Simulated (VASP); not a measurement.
# CuS2 (Pa-3) in VASP: single point with PBE

Aim: the single point of CuS2 with PBE.

All numbers are computed with VASP 6.6.1; they aren't measurements. Logs are shortened: lines on timing, memory, paths and dates and some standing lists are left out, and cuts for length are marked.

**1. The cell of the first run**

It takes space group Pa-3 (No. 205, cubic). The conventional cell has a = 5.820 Å, b = 5.820 Å, c = 5.820 Å, α = 90.00°, β = 90.00°, γ = 90.00°. Cu (site symmetry -3) has 6 S at 2.47 Å within 3.3 Å. S (site symmetry 3) has 1 S at 2.04 Å and 3 Cu at 2.47 Å within 2.7 Å.

**2. Single point, PBE**

INCAR reads:

```
  ALGO = Fast
  EDIFF = 1E-6
  ENCUT = 520
  GGA = PE
  ISIF = 2
  ISMEAR = 0
  LASPH = True
  LCHARG = True
  LELF = True
  LREAL = False
  LVHAR = True
  LWAVE = False
  NBANDS = 58
  NELM = 100
  PREC = Accurate
  SIGMA = 0.1
```

KPOINTS reads:

```
k-points
0
Gamma
  6 6 6
```

POSCAR reads:

```
CuS2
1.0
    5.8202518135      0.0000000000      0.0000000000
    0.0000000000      5.8202518135      0.0000000000
    0.0000000000      0.0000000000      5.8202518135
Cu S
4 8
Direct
    0.0000000000      0.0000000000      0.0000000000
    0.5000000000      0.0000000000      0.5000000000
    0.5000000000      0.5000000000      0.0000000000
    0.0000000000      0.5000000000      0.5000000000
    0.3986798657      0.3986798657      0.3986798657
    0.1013201343      0.6013201343      0.8986798657
    0.8986798657      0.1013201343      0.6013201343
    0.6013201343      0.8986798657      0.1013201343
    0.6013201343      0.6013201343      0.6013201343
    0.8986798657      0.3986798657      0.1013201343
    0.1013201343      0.8986798657      0.3986798657
    0.3986798657      0.1013201343      0.8986798657
```

Potentials or basis: VASP PAW PBE potentials, release 64 (Cu, S).

Run with:

```
cat potpaw_PBE.64/Cu/POTCAR potpaw_PBE.64/S/POTCAR > POTCAR
mpirun -np 1 vasp_std > vasp.out
```

OUTCAR:

```text
EDIFF = 1E-6
   ENCUT = 520
   GGA = PE
   ISIF = 2
   ISMEAR = 0
   LASPH = True
   LREAL = False
   NELM = 100
   PREC = Accurate

 ion  position               nearest neighbor table
   1  0.000  0.000  0.000-   6 2.47   7 2.47   8 2.47  10 2.47  11 2.47  12 2.47
   2  0.500  0.000  0.500-   5 2.47   7 2.47   8 2.47   9 2.47  11 2.47  12 2.47
   3  0.500  0.500  0.000-   5 2.47   6 2.47   8 2.47   9 2.47  10 2.47  12 2.47
   4  0.000  0.500  0.500-   5 2.47   6 2.47   7 2.47   9 2.47  10 2.47  11 2.47
   5  0.399  0.399  0.399-   9 2.04   3 2.47   4 2.47   2 2.47
   6  0.101  0.601  0.899-  10 2.04   3 2.47   4 2.47   1 2.47
   7  0.899  0.101  0.601-  11 2.04   2 2.47   4 2.47   1 2.47
   8  0.601  0.899  0.101-  12 2.04   2 2.47   3 2.47   1 2.47
   9  0.601  0.601  0.601-   5 2.04   3 2.47   4 2.47   2 2.47
  10  0.899  0.399  0.101-   6 2.04   3 2.47   4 2.47   1 2.47
  11  0.101  0.899  0.399-   7 2.04   2 2.47   4 2.47   1 2.47
  12  0.399  0.101  0.899-   8 2.04   2 2.47   3 2.47   1 2.47

  LATTYP: Found a simple cubic cell.
 ALAT       =     5.8202518135

  Lattice vectors:

 A1 = (   5.8202518135,   0.0000000000,   0.0000000000)
 A2 = (   0.0000000000,   5.8202518135,   0.0000000000)
 A3 = (   0.0000000000,   0.0000000000,   5.8202518135)

Analysis of symmetry for initial positions (statically):
=====================================================================
 Subroutine PRICEL returns:
 Original cell was already a primitive cell.

 Routine SETGRP: Setting up the symmetry group for a
 simple cubic supercell.

 Subroutine GETGRP returns: Found 24 space group operations
 (whereof  6 operations were pure point group operations)
 out of a pool of 48 trial point group operations.

The static configuration has the point symmetry S_6 .
 The point group associated with its full space group is T_h .

Analysis of symmetry for dynamics (positions and initial velocities):
=====================================================================
 Subroutine PRICEL returns:
 Original cell was already a primitive cell.

 Routine SETGRP: Setting up the symmetry group for a
 simple cubic supercell.

 Subroutine GETGRP returns: Found 24 space group operations
 (whereof  6 operations were pure point group operations)
 out of a pool of 48 trial point group operations.

The dynamic configuration has the point symmetry S_6 .
 The point group associated with its full space group is T_h .

 Subroutine INISYM returns: Found 24 space group operations
 (whereof  6 operations are pure point group operations),
 and found     1 'primitive' translations

----------------------------------------------------------------------------------------

                                     Primitive cell

  volume of cell :     197.1630

  direct lattice vectors                    reciprocal lattice vectors
     5.820251813  0.000000000  0.000000000     0.171813872  0.000000000  0.000000000
     0.000000000  5.820251813  0.000000000     0.000000000  0.171813872  0.000000000
     0.000000000  0.000000000  5.820251813     0.000000000  0.000000000  0.171813872

  length of vectors
     5.820251813  5.820251813  5.820251813     0.171813872  0.171813872  0.171813872

  position of ions in fractional coordinates (direct lattice)
     0.000000000  0.000000000  0.000000000
     0.500000000  0.000000000  0.500000000
     0.500000000  0.500000000  0.000000000
     0.000000000  0.500000000  0.500000000
     0.398679866  0.398679866  0.398679866
     0.101320134  0.601320134  0.898679866
     0.898679866  0.101320134  0.601320134
     0.601320134  0.898679866  0.101320134
     0.601320134  0.601320134  0.601320134
     0.898679866  0.398679866  0.101320134
     0.101320134  0.898679866  0.398679866
     0.398679866  0.101320134  0.898679866

  ion indices of the primitive-cell ions
   primitive index   ion index
                 1           1
                 2           2
                 3           3
                 4           4
                 5           5
                 6           6
                 7           7
                 8           8
                 9           9
                10          10
                11          11
                12          12

----------------------------------------------------------------------------------------

 KPOINTS: k-points

Automatic generation of k-mesh.
 Grid dimensions read from file:
 generate k-points for:    6    6    6

 Generating k-lattice:

  Cartesian coordinates                     Fractional coordinates (reciprocal lattice)
     0.028635645  0.000000000  0.000000000     0.166666667  0.000000000  0.000000000
     0.000000000  0.028635645  0.000000000     0.000000000  0.166666667  0.000000000
     0.000000000  0.000000000  0.028635645     0.000000000  0.000000000  0.166666667

  Length of vectors
     0.028635645  0.028635645  0.028635645

  Shift w.r.t. Gamma in fractional coordinates (k-lattice)
     0.000000000  0.000000000  0.000000000

 Subroutine IBZKPT returns following result:
 ===========================================

 Found     24 irreducible k-points:

 Following reciprocal coordinates:
            Coordinates               Weight
  0.000000  0.000000  0.000000      1.000000
  0.166667  0.000000  0.000000      6.000000
  0.333333  0.000000  0.000000      6.000000
  0.500000  0.000000  0.000000      3.000000
  0.166667  0.166667  0.000000     12.000000
  0.333333  0.166667  0.000000     12.000000
[... 16 lines left out ...]
  0.500000  0.500000  0.333333      6.000000
  0.500000  0.500000  0.500000      1.000000
   k-points           NKPTS =     24   k-points in BZ     NKDIM =     24   number of bands    NBANDS=     58
   number of dos      NEDOS =    301   number of ions     NIONS =     12
   total plane-waves  NPLWV = 110592
   dimension x,y,z NGX =    48 NGY =   48 NGZ =   48
   dimension x,y,z NGXF=    96 NGYF=   96 NGZF=   96
   ions per type =               4   8
   NGX,Y,Z   is equivalent  to a cutoff of  13.71, 13.71, 13.71 a.u.
   NGXF,Y,Z  is equivalent  to a cutoff of  27.42, 27.42, 27.42 a.u.
 SYSTEM =  unknown system
   PREC   = accura    normal or accurate (medium, high low for compatibility)
   ISTART =      0    job   : 0-new  1-cont  2-samecut
   ICHARG =      2    charge: 1-file 2-atom 10-const
   ISPIN  =      1    spin polarized calculation?
   LNONCOLLINEAR =      F non collinear calculations
   LSORBIT =      F    spin-orbit coupling
   LASPH  =      T    aspherical Exc in radial PAW
   ENCUT  =  520.0 eV  38.22 Ry    6.18 a.u.  10.82 10.82 10.82*2*pi/ulx,y,z
   NELM   =    100;   NELMIN=  2; NELMDL= -5     # of ELM steps
   EDIFF  = 0.1E-05   stopping-criterion for ELM
   LREAL  =      F    real-space projection
   EDIFFG = 0.1E-04   stopping-criterion for IOM
   NSW    =      0    number of steps for IOM
   IBRION =     -1    ionic relax: 0-MD 1-quasi-New 2-CG
   NFREE  =      0    steps in history (QN), initial steepest desc. (CG)
   ISIF   =      2    stress and relaxation
   ISYM   =      2    0-nonsym 1-usesym 2-fastsym
   POTIM  = 0.5000    time-step for ionic-motion
   TEBEG  =    0.0;   TEEND  =   0.0 temperature during run
   PSTRESS=    0.0 pullay stress
   NELECT =      92.0000    total number of electrons
   NUPDOWN=      -1.0000    fix difference up-down
   EMIN   =  10.00;   EMAX   =-10.00  energy-range for DOS
   EFERMI =   0.00;   METHOD = LEGACY
   ISMEAR =     0;   SIGMA  =   0.10  broadening in eV -4-tet -1-fermi 0-gaus
   EFERMI_NEDOS =   21; number of points for ismear=-14 and -15
   IALGO  =     68    algorithm
   IMIX   =      4    mixing-type and parameters
     AMIX     =   0.40;   BMIX     =  1.00
     AMIX_MAG =   1.60;   BMIX_MAG =  1.00
  volume/ion in A,a.u.               =      16.43       110.88
  Fermi-wavevector in a.u.,A,eV,Ry     =   1.269782  2.399539 21.937287  1.612345
  Thomas-Fermi vector in A             =   2.402804
   LORBIT       =      0    0 simple, 1 ext, 2 COOP (PROOUT), +10 PAW based schemes
   GGA     = PE    functional components
   LHFCALC =     F    Hartree Fock is set to
   AEXX    =    0.0000 exact exchange contribution
   IVDW    =     0    specifies the selected vdW correction
   LEPSILON=     F    determine dielectric tensor
   LRPA    =     F    only Hartree local field effects (RPA)
 non-spin polarized calculation
 RMM-DIIS sequential band-by-band and
 Gauss-broadening in eV      SIGMA  =   0.10
  energy-cutoff  :      520.00
  volume of cell :      197.16
 maximum number of plane-waves:      5400
 NGX is ok and might be reduce to    48
   NGX = 21   NGY = 21   NGZ = 21

 number of electron      91.9999975 magnetization

 Free energy of the ion-electron system (eV)
  ---------------------------------------------------
  ext. energy  EPLUGINS =         0.00000000
  ---------------------------------------------------
  free energy    TOTEN  =       -49.14290065 eV

  energy without entropy =      -49.10496292  energy(sigma->0) =      -49.12393179

 E-fermi :   6.2319     XC(G=0): -10.6668

 val. band max:        6.2300955872   @ k =  -0.1667   0.3333   0.0000
 cond. band min:       6.2745610066   @ k =   0.3333   0.1667   0.0000
 fundamental gap:      0.0444654194
 Fermi energy:         6.2318747235

 k-point     1 :       0.0000    0.0000    0.0000
  band No.  band energies     occupation
      1     -10.1168      2.00000
      2      -8.9969      2.00000
      3      -8.9969      2.00000
      4      -8.9969      2.00000
      5      -5.3895      2.00000
      6      -5.3895      2.00000
[... 50 lines left out ...]
     57      12.4293      0.00000
     58      13.4445      0.00000

 k-point     2 :       0.1667    0.0000    0.0000
  band No.  band energies     occupation
      1     -10.0534      2.00000
      2      -9.0872      2.00000
      3      -8.9887      2.00000
      4      -8.9884      2.00000
      5      -5.3765      2.00000
      6      -5.3751      2.00000
[... 1337 lines left out ...]
      2      -9.2200      2.00000
      3      -9.2200      2.00000
      4      -9.2200      2.00000
      5      -5.5451      2.00000
      6      -5.5451      2.00000
[... 50 lines left out ...]
     57      11.7835      0.00000
     58      11.7837      0.00000

------------------------ aborting loop because EDIFF is reached ----------------------------------------

  FORCE on cell =-STRESS in cart. coord.  units (eV):
  Direction    XX          YY          ZZ          XY          YZ          ZX
  --------------------------------------------------------------------------------------
  -------------------------------------------------------------------------------------
  Total       -0.1886291     -0.1886291     -0.1886291      0.0000000      0.0000000     -0.0000000
  in kB       -1.5328297     -1.5328297     -1.5328297      0.0000000      0.0000000     -0.0000000
  external PRESSURE =      -1.5328297 kB  Pullay stress =       0.0000000 kB

 VOLUME and BASIS-vectors are now :
 -----------------------------------------------------------------------------
  energy-cutoff  :      520.00
  volume of cell :      197.16
      direct lattice vectors                 reciprocal lattice vectors
     5.820251813  0.000000000  0.000000000     0.171813872  0.000000000  0.000000000
     0.000000000  5.820251813  0.000000000     0.000000000  0.171813872  0.000000000
     0.000000000  0.000000000  5.820251813     0.000000000  0.000000000  0.171813872

 POSITION                                       TOTAL-FORCE (eV/Angst)
 -----------------------------------------------------------------------------------
      0.00000      0.00000      0.00000         0.000000     -0.000000      0.000000
      2.91013      0.00000      2.91013         0.000000     -0.000000      0.000000
      2.91013      2.91013      0.00000         0.000000     -0.000000      0.000000
      0.00000      2.91013      2.91013         0.000000     -0.000000      0.000000
      2.32042      2.32042      2.32042         0.086558      0.086558      0.086558
      0.58971      3.49983      5.23054        -0.086558     -0.086558      0.086558
      5.23054      0.58971      3.49983         0.086558     -0.086558     -0.086558
      3.49983      5.23054      0.58971        -0.086558      0.086558     -0.086558
      3.49983      3.49983      3.49983        -0.086558     -0.086558     -0.086558
      5.23054      2.32042      0.58971         0.086558      0.086558     -0.086558
      0.58971      5.23054      2.32042        -0.086558      0.086558      0.086558
      2.32042      0.58971      5.23054         0.086558     -0.086558      0.086558
 -----------------------------------------------------------------------------------
    total drift:                                0.000000      0.000000     -0.000000

  FREE ENERGIE OF THE ION-ELECTRON SYSTEM (eV)
  ---------------------------------------------------
  free  energy   TOTEN  =       -49.1429006495 eV

  energy  without entropy=      -49.1049629227  energy(sigma->0) =      -49.12393179
```

Run time: 6.5 min. Hardware: 1 thread of Intel Xeon Platinum 8259CL at 2.50GHz (Skylake/Cascade Lake), shared host; peak memory 0.43 GiB.

Results:

| Property | Result |
| --- | --- |
| Free energy | -49.1429 eV |
| Pressure | -0.2 GPa |
| Largest force | 0.150 eV/Å |
| Band gap on the k mesh | zero (bands 46 and 47 overlap by 1.43 eV) |

Forces on the atoms (eV/Å):
```
Cu   0.000  0.000  0.000
Cu   0.000  0.000  0.000
Cu   0.000  0.000  0.000
Cu   0.000  0.000  0.000
S    0.087  0.087  0.087
S   -0.087 -0.087  0.087
S    0.087 -0.087 -0.087
S   -0.087  0.087 -0.087
S   -0.087 -0.087 -0.087
S    0.087  0.087 -0.087
S   -0.087  0.087  0.087
S    0.087 -0.087  0.087
```

Levels at points of the mesh, in eV from the Fermi level:
| k point | band 44 | band 45 | band 46 | band 47 | band 48 | band 49 |
| --- | --- | --- | --- | --- | --- | --- |
| (0.00, 0.00, 0.00) | 0.58 | 0.58 | 0.58 | 1.18 | 1.18 | 1.90 |
| (0.50, 0.00, 0.00) | -0.63 | -0.42 | -0.42 | 0.85 | 0.85 | 2.52 |
| (0.50, 0.50, 0.00) | -1.03 | -0.37 | -0.37 | -0.37 | -0.37 | 2.50 |
| (0.50, 0.50, 0.50) | -1.74 | -0.82 | -0.82 | -0.82 | -0.82 | 2.88 |

With open d or f shells a metallic result of PBE can be an artefact of self-interaction; +U or a hybrid may open a gap.

The gap in the log of VASP goes by the Fermi energy; the results here count the filled bands.